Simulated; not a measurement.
## Response of Ge to small distortions

```
Ge
1.0
    -2.57449    2.57449    1.39741
     2.57449   -2.57449    1.39741
     2.57449    2.57449   -1.39741
Ge
2
Direct
  0.25000 0.75000 0.50000
  0.50000 0.50000 0.00000
```

Atoms are numbered in the order listed.

Structure from Materials Project entry mp-78 (possibly hypothetical), not relaxed further.

The calculation used DFT, r2SCAN, all-electron LAPW, scalar-relativistic.

Sampling and basis: a Γ-centred 16×16×16 k mesh, Fermi–Dirac smearing of 0.05 eV, basis error target 0.5 meV/atom, no spin polarisation.

The unchanged cell is at 0.51 GPa.

In a metal, stresses and small energies carry noise from the k mesh.

x, y and z are the Cartesian axes of the cell as listed; fractional coordinates follow a strain, and an engineering shear is twice the off-diagonal strain component.

With z strained by +1 % at fixed volume: energy change under 1 meV/atom; stress change (xx, yy, zz, yz, xz, xy) 0.50, 0.50, -0.79, 0.00, 0.00, 0.00 GPa, compression positive.

With this change (xy engineering shear strain of +3 %), what becomes of the energy and stress?

Energy change +3 meV/atom; stress change (xx, yy, zz, yz, xz, xy) 0.10, 0.10, -0.06, 0.00, 0.00, -1.90 GPa, compression positive.

Cost: 3 timed runs behind this (inputs of 2 atoms) needed 87 s to 3.1 min of wall time each, on one thread (processor not recorded). Launch command: `dft run input.yaml --threads 1 --pin off --max-ram 2048MiB --backend cpu --events-out ev --progress --plain --runs-dir out`. The program was a development build.
